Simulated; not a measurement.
# SbAs (R3m) in the unnamed code: single point with HSE06

Aim: the single point of SbAs with HSE06.

All numbers are computed with the unnamed code; they aren't measurements. Logs are shortened: lines on timing, memory, paths and dates and some standing lists are left out, and cuts for length are marked.

### 1 Starting point

It takes space group R3m (No. 160, trigonal). The conventional cell has a = 4.065 Å, b = 4.065 Å, c = 11.150 Å, α = 90.00°, β = 90.00°, γ = 120.00°. Sb (site symmetry 3m) is surrounded by 3 As at 2.73 Å. Around As (site symmetry 3m) lie 3 Sb at 2.73 Å.

The cell is a database's computed one.

### 2 Single point, HSE06, spin-orbit coupling, no magnetisation

input.yaml reads:

```yaml
crystal:
  lattice:
    - [2.0327141219, 1.1735880455, 3.7165943]
    - [-2.0327141219, 1.1735880455, 3.7165943]
    - [0.0, -2.3471760909, 3.7165943]
  atoms:
    - { symbol: Sb, position: [0.77090159, 0.77090159, 0.77090159] }
    - { symbol: As, position: [0.22910041, 0.22910041, 0.22910041] }
hamiltonian:
  xc: hse06
  pseudopotentials: { kind: paw_fr }
magnetization:
  noncollinear: true
  spin_orbit: true
kpoints:
  mp_grid: { grid: [4, 4, 4] }
scf:
  occupations: { method: fermi_dirac, width: 0.05 }
output:
  forces: true
  stress: true
  eigenvalues: true
```

Potentials or basis: unnamed-code PAW.

Started as:

```sh
dft run input.yaml --threads 2 --pin off --max-ram 5632MiB --backend cpu --events-out ev --progress --plain --runs-dir out
```

The log of the run:

```text
Warning: output.stress: scf.convergence.dr2_threshold = 1e-7 eV (the SCF's general default) is looser than the 2e-10 eV advised for a printed stress (1e-10 eV for each atom of the cell: 2). What an SCF threshold leaves in a stress goes as its square root, and in the free energy as the threshold itself, and one threshold admits the most on a small cell: of the crystals measured, under no hybrid functional and no lock of the moments, on runs that ended without the residual-converged pass, on stresses that held no estimate of that error, the worst erred by over 100 MPa in a component at 1e-7 eV an atom and by under 5 at 1e-10. Set scf.convergence.dr2_threshold to 2e-10 eV or tighter. The threshold is an SCF's pass mark: one that does not reach it within its budget of iterations ends unconverged, or closes short of it on a stop that the run arms, and scf.convergence.dr2_threshold's page says what that costs each kind of run
Warning: output.stress: scf.exx.energy_threshold = 1e-6 eV is looser than the 2e-8 eV advised for a stress under a hybrid functional (1e-8 eV for each atom of the cell: 2). Every SCF of the exchange loop can meet its threshold on dr2 while the loop round them stops early: no threshold on dr2 bounds what that leaves in the stress. Set scf.exx.energy_threshold to 2e-8 eV or tighter. The threshold is the loop's pass mark: a loop that does not reach it within its budget of cycles ends unconverged, and scf.exx.energy_threshold's page has the law
Warning: RAYON_NUM_THREADS=2 ignored (pool sized by the plan → 2); use --threads N
Engine: dft, x86_64-unknown-linux-gnu
Pseudopotentials: kind: paw_fr
Pseudopotential: Sb, paw_fr, valence charge 15, recommended cutoff 420 eV (normal), Sb.paw#standard-fr
Pseudopotential: As, paw_fr, valence charge 15, recommended cutoff 420 eV (normal), As.paw#standard-fr
Functional definition: HSE06
  parameter a = 0.25
  parameter omega = 0.11/bohr
  exchange = pbe_x - a*pbe_x_sr(omega) + a*exact_x_sr(omega)
  correlation = pbe_c
non-collinear run that drives no moment, with spin-orbit: no starting moment large enough to seed its density (crystal.atoms[].spin), no starting occupations that ask for one, no magnetisation constraint and no magnetic field, so the semilocal B_xc is pinned to zero
Crystal: 2 atoms, lattice volume = 53.197 Å³
Basis set: ecut = 420 eV, 1027 PW (Γ), exchange–correlation on 60×60×60 points (8 copies of the dense FFT grid, shifted against one another)
Bands: 38, of which v1, the nominal top of the filled ones, is band 30 counted from 1 (29 counted from 0)
Symmetry: 6 space group operations + 6 with time reversal
Magnetic group: BNS 160.66 (UNI 1296), of the structure as read, at distance tolerance 3.8e-5 Å
k-points: 13 of 64 (time reversal used)
Projection manifold: j_resolved (fully-relativistic pseudo-atomic orbitals)
Non-local potential: Sb, projectors of the file, l = 0: 2, l = 1: 4, l = 2: 4, l = 3: 4
Non-local potential: As, projectors of the file, l = 0: 2, l = 1: 4, l = 2: 6, l = 3: 2
PAW form: soft (Blöchl's): semilocal exchange-correlation on the pseudo side does not see the compensation charge
PAW frozen core: Sb, regenerated for the run's functional, and the local potential with it (the file was generated under x = pbe(κ = 0.804, μ = 0.2195149727645171), c = pbe(β = 0.06672455060314922))
PAW frozen core: As, regenerated for the run's functional, and the local potential with it (the file was generated under x = pbe(κ = 0.804, μ = 0.2195149727645171), c = pbe(β = 0.06672455060314922))
PAW one-centre angular grid: Sb, 590 points (default); XC on 160 Gauss nodes
PAW one-centre angular grid: As, 590 points (default); XC on 187 of its mesh's 2695 points in the sphere
Initial density: superposition of atomic densities (chi_scale 0.1, normalization cell, long waves kept (reshape's long-wave potential 0.00 eV rms))
Initial wavefunctions: pseudopotential atomic-orbital guess
Functional: x = pbe(κ = 0.804, μ = 0.2195149727645171), c = pbe(β = 0.06672455060314922), warm-up for x = pbe(κ = 0.804, μ = 0.2195149727645171) + 0.25 (exact − pbe) at short range (hse, ω = 0.20786987370883472 Å⁻¹), c = pbe(β = 0.06672455060314922); HSE06 as pw.x's `hse` composes it (authors' and Libxc's form: `xc: wpbeh`)
iter 1 solved again at ethr=4.71e-4 eV; its pass at ethr=1.00e-1 eV (dr2=1.41e-1 eV) is discarded
SCF iter   1: F=—  HF=-11343.268203 eV  |F-HF|=—  |Δ(HF+E_count)|=         —  Δρ=1.85e-2  dr2=1.47e-1  dr2_m=0.00e0 (ungated)  ethr=4.71e-4  |M|=0.00e0 ∫|m|=0.00e0 μB  |m|>n=0.0e0 m-floor=0.0e0 τ_xc=0.0e0  β_m=0.30  ⟨swp⟩=7.3  Hψ=3076  notcnv=0
preconditioner: auto → none  [insulator: Δε(μ)=0.297 eV  Ē_g=9.275 eV  σ=0.050 eV  W_gap=0.90  n_scr=14 (ndim 8)  ℏωp=16.1 eV  f_vac=0.000  D(μ)=0.18/eV (n_scr^D=0)]
SCF iter   2: F=—  HF=-11343.259525 eV  |F-HF|=—  |Δ(HF+E_count)|=   8.68e-3  Δρ=1.27e-2  dr2=6.03e-2  dr2_m=0.00e0 (ungated)  ethr=4.71e-4  |M|=0.00e0 ∫|m|=0.00e0 μB  |m|>n=0.0e0 m-floor=0.0e0 τ_xc=0.0e0  β_m=0.54  ⟨swp⟩=2.0  Hψ=988  notcnv=0
SCF iter   3: F=—  HF=-11343.258894 eV  |F-HF|=—  |Δ(HF+E_count)|=   6.31e-4  Δρ=2.74e-3  dr2=6.41e-3  dr2_m=0.00e0 (ungated)  ethr=2.01e-4  |M|=0.00e0 ∫|m|=0.00e0 μB  |m|>n=0.0e0 m-floor=0.0e0 τ_xc=0.0e0  β_m=0.49  ⟨swp⟩=2.2  Hψ=992  notcnv=0
[... 33 lines left out ...]
SCF iter   5: F=—  HF=-11343.225988 eV  |F-HF|=—  |Δ(HF+E_count)|=   7.13e-9  Δρ=3.75e-6  dr2=9.03e-9  dr2_m=0.00e0 (ungated)  ethr=6.78e-11  |M|=0.00e0 ∫|m|=0.00e0 μB  |m|>n=0.0e0 m-floor=0.0e0 τ_xc=0.0e0  β_m=0.65  ⟨swp⟩=3.8  Hψ=1311  notcnv=0  defer=2
SCF iter   6: F=-11343.225988 eV  HF=-11343.225988 eV  |F-HF|=2.36e-11  |Δ(HF+E_count)|=   2.84e-9  Δρ=8.29e-7  dr2=1.34e-10  dr2_m=0.00e0 (ungated)  ethr=2.79e-11  |M|=0.00e0 ∫|m|=0.00e0 μB  |m|>n=0.0e0 m-floor=0.0e0 τ_xc=0.0e0  ⟨swp⟩=3.4  Hψ=1022  notcnv=0  defer=7
SCF 3 converged in 6 iterations: F = -11343.225988 eV  dr2 = 1.34e-10
  Residual-converged pass: ⟨swp⟩=3.2  Hψ=1242  notcnv=0  max |occ|·‖R‖ = 4.3e-7 eV (tolerance 4.4e-7 eV)  dr2=1.28e-10  dr2_m=0.00e0 (ungated)  dr2_onsite=7.93e-11  max |Δocc| = 7.1e-14
hybrid outer 2: dexx = +1.264e-6 eV, tail = 3.18e-8 eV, Δε = 2.20e-3 eV (about 8.33e-5 eV left of the loop's levels), ΔF = 6.74e-3 eV/Å (tail 1.15e-3)
Projection manifold: j_resolved (fully-relativistic pseudo-atomic orbitals)
Exchange kernel: α = 0.2500, screened, ω = 0.2079 Å⁻¹, Wigner–Seitz truncation, v(0) = 1033.0117 eV·Å³, q-mesh 4×4×4, nearest image of the exchange supercell L = 16.26 Å, pair-density grid 18×18×18, without the augmentation charges, whose exchange is taken in its separable form by FFT convolution over the k-point mesh (sized by the pseudopotential files, 24×24×27 at the most), smooth part of the exact exchange by density-matrix convolution
Frozen-core exchange: fock
SCF iter   1: F=—  HF=-11343.225988 eV  |F-HF|=—  |Δ(HF+E_count)|=         —  Δρ=1.36e-6  dr2=5.48e-10  dr2_m=0.00e0 (ungated)  ethr=5.30e-10  |M|=0.00e0 ∫|m|=0.00e0 μB  |m|>n=0.0e0 m-floor=0.0e0 τ_xc=0.0e0  β_m=0.30  ⟨swp⟩=5.2  Hψ=1146  notcnv=0
preconditioner: auto → none  [insulator: Δε(μ)=0.346 eV  Ē_g=10.425 eV  σ=0.050 eV  W_gap=0.94  n_scr=14 (ndim 8)  ℏωp=16.1 eV  f_vac=0.003  D(μ)=0.12/eV (n_scr^D=0)]
SCF iter   2: F=-11343.225988 eV  HF=-11343.225988 eV  |F-HF|=1.22e-10  |Δ(HF+E_count)|=  7.86e-10  Δρ=1.13e-6  dr2=3.07e-10  dr2_m=0.00e0 (ungated)  ethr=1.67e-12  |M|=0.00e0 ∫|m|=0.00e0 μB  |m|>n=0.0e0 m-floor=0.0e0 τ_xc=0.0e0  ⟨swp⟩=4.1  Hψ=1543  notcnv=0  defer=1
SCF 4 converged in 2 iterations: F = -11343.225988 eV  dr2 = 3.07e-10
  Residual-converged pass: ⟨swp⟩=1.6  Hψ=528  notcnv=0  max |occ|·‖R‖ = 1.2e-6 eV (tolerance 1.3e-6 eV)  dr2=3.08e-10  dr2_m=0.00e0 (ungated)  dr2_onsite=5.85e-11  max |Δocc| = 3.2e-14
hybrid outer 3: dexx = +4.402e-10 eV, tail = 7.39e-10 eV, Δε = 3.90e-5 eV (about 1.19e-5 eV left of the loop's levels), ΔF = 2.45e-4 eV/Å (tail 1.06e-4)
hybrid SCF converged: 3 outer / 16 inner (+6 warm-up), last move |dexx| = 4.40e-10 eV, tail = 7.39e-10 eV
Magnetization: |M| = 0.0000 μB,  M = (+0.0000, +0.0000, +0.0000) μB
Absolute magnetization: 0.0000 μB (∫|m|)
  site 0: m = (+0.0000, +0.0000, +0.0000) μB, |m| = 0.0000 μB  (R = 1.13 Å)
  site 1: m = (+0.0000, +0.0000, +0.0000) μB, |m| = 0.0000 μB  (R = 1.13 Å)
Free energy (F): -11343.225988 eV
Frozen-core exchange: fock
Harris-Foulkes:  -11343.225988 eV  (|F-HF|=1.22e-10)
Internal energy: -11343.224554 eV  (E = F + TS)
E sigma→0 (E₀):  -11343.225271 eV
Entropy (-TS):   -0.001433 eV (-0.717 meV/atom)
Fermi energy:    9.504279 eV
--- Per-component energies (eV) ---
  E_band       = -488.846628
  E_kinetic    = 307.150026
  E_local      = -3350.641541  (includes V_loc(G=0)·N_el)
  E_nonlocal   = -309.214711
  E_hartree    = 1687.215115
  E_xc         = -175.000645
  E_vxc        = -140.918975  (∫ρ·V_xc dr)
  E_exx        = -101.388645  (= α·E_x^exact, valence–valence)
  E_paw        = -6352.921415  (= ΣΔE_a)
  E_vpaw       = -166.873964  (= ΣTr[D̂ρ^β])
  E_aug_tail   = 0.000007  (compensation charges beyond the density's cutoff)
  E_ewald      = -3047.694711
  E_core_change = -0.728034  (= ΣΔE_core)
  E_smearing   = -0.001433  (= −TS)
  E_closure    = 0.000000  (closes the sum)
  Σ components = -11343.225988   (vs F -11343.225988, Δ=1.82e-12)
--- Forces (eV/Å), atoms counted from 1 ---
  atom   1  Sb     0.00000000     0.00000000     0.32891386
  atom   2  As    -0.00000000    -0.00000000    -0.32890822
  max |Σ_I F_I| component: 5.64e-6 eV/Å
--- Stress (GPa, compression-positive) ---
       -0.681711       0.000000       0.000000
        0.000000      -0.681711      -0.000000
        0.000000      -0.000000      -2.620332
  P = ⅓ Tr σ = -1.3279 GPa (-13.279 kbar)
--- Band table (eV; the first three rows and the last of 13) ---
  k-point 0: bands = ["-30.4354", "-30.4354", "-30.4264", "-30.4264", "-29.6913", "-29.6913", "-29.6848", "-29.6848", "-29.6773", "-29.6773", "-22.9083", "-22.9083", "-22.8723", "-22.8723", "-21.6475", "-21.6475", "-21.6160", "-21.6160", "-21.5985", "-21.5985", "-5.3621", "-5.3621", "3.8268", "3.8268", "6.9994", "6.9994", "7.6048", "7.6048", "7.8433", "7.8433", "11.9562", "11.9562", "12.9785", "12.9785", "13.3681", "13.3681", "16.3697", "16.3697"]
  k-point 1: bands = ["-30.4351", "-30.4351", "-30.4263", "-30.4263", "-29.6909", "-29.6909", "-29.6847", "-29.6846", "-29.6772", "-29.6771", "-22.9072", "-22.9072", "-22.8727", "-22.8717", "-21.6458", "-21.6454", "-21.6174", "-21.6172", "-21.5975", "-21.5966", "-4.5813", "-4.5761", "1.5291", "1.5310", "6.9795", "6.9967", "7.3539", "7.3777", "8.2541", "8.3945", "11.1571", "11.2949", "11.8402", "11.8783", "12.1464", "12.1621", "15.7561", "15.7771"]
  k-point 2: bands = ["-30.4348", "-30.4348", "-30.4262", "-30.4262", "-29.6906", "-29.6906", "-29.6845", "-29.6845", "-29.6769", "-29.6769", "-22.9062", "-22.9062", "-22.8722", "-22.8722", "-21.6439", "-21.6439", "-21.6183", "-21.6183", "-21.5956", "-21.5956", "-2.9489", "-2.9489", "-1.1674", "-1.1674", "7.0021", "7.0021", "7.1119", "7.1119", "9.3196", "9.3196", "9.6721", "9.6721", "10.5231", "10.5231", "11.1806", "11.1806", "18.2787", "18.2787"]
  k-point 12: bands = ["-30.4353", "-30.4353", "-30.4261", "-30.4261", "-29.6912", "-29.6912", "-29.6844", "-29.6844", "-29.6771", "-29.6771", "-22.9088", "-22.9088", "-22.8709", "-22.8709", "-21.6488", "-21.6488", "-21.6150", "-21.6150", "-21.5965", "-21.5965", "-3.9904", "-3.9904", "-0.4896", "-0.4896", "7.8046", "7.8046", "8.1660", "8.1660", "9.3260", "9.3260", "10.5174", "10.5174", "10.9154", "10.9154", "11.4820", "11.4820", "17.6419", "17.6419"]
```

Run time: 4.6 min. Hardware: 2 threads of Intel Xeon at 2.50GHz (Skylake/Cascade Lake), shared host; peak memory 1.5 GiB.

Results:

```yaml
Free_energy: -11343.2260 eV
Pressure: -1.3 GPa
Largest_force: 0.329 eV/Å
Band_gap_on_the_k_mesh: 0.35 eV, indirect (least direct gap 0.35 eV)
```

Forces in eV/Å, atoms in the order of the input:
```
Sb   0.000  0.000  0.329
As   0.000  0.000 -0.329
```

Stress tensor (GPa, compression positive):
```
-0.68  0.00  0.00
 0.00 -0.68  0.00
 0.00  0.00 -2.62
```

Levels at points of the mesh, in eV from the valence-band top:
| k point | band 26 | band 27 | band 28 | band 29 | band 30 | band 31 | band 32 | band 33 | band 34 | band 35 |
| --- | --- | --- | --- | --- | --- | --- | --- | --- | --- | --- |
| (0.00, 0.00, 0.00) | -2.33 | -1.72 | -1.72 | -1.48 | -1.48 | 2.63 | 2.63 | 3.65 | 3.65 | 4.04 |
| (0.00, 0.00, -0.50) | -2.32 | -2.21 | -2.21 | -0.01 | -0.01 | 0.35 | 0.35 | 1.20 | 1.20 | 1.85 |
| (0.00, -0.50, -0.50) | -5.71 | -4.00 | -4.00 | -3.63 | -3.63 | 2.36 | 2.36 | 6.10 | 6.10 | 7.15 |
| (-0.50, -0.50, -0.50) | -1.52 | -1.16 | -1.16 | 0.00 | 0.00 | 1.19 | 1.19 | 1.59 | 1.59 | 2.16 |

Caveat: the k mesh is coarse (spacing up to 0.47 Å⁻¹), so the values aren't converged, least of all with exact exchange; the PAW data sets come from PBE, with cores solved anew for the run's functional, which leaves a small shift of forces and pressure; the thresholds are loose for stress.
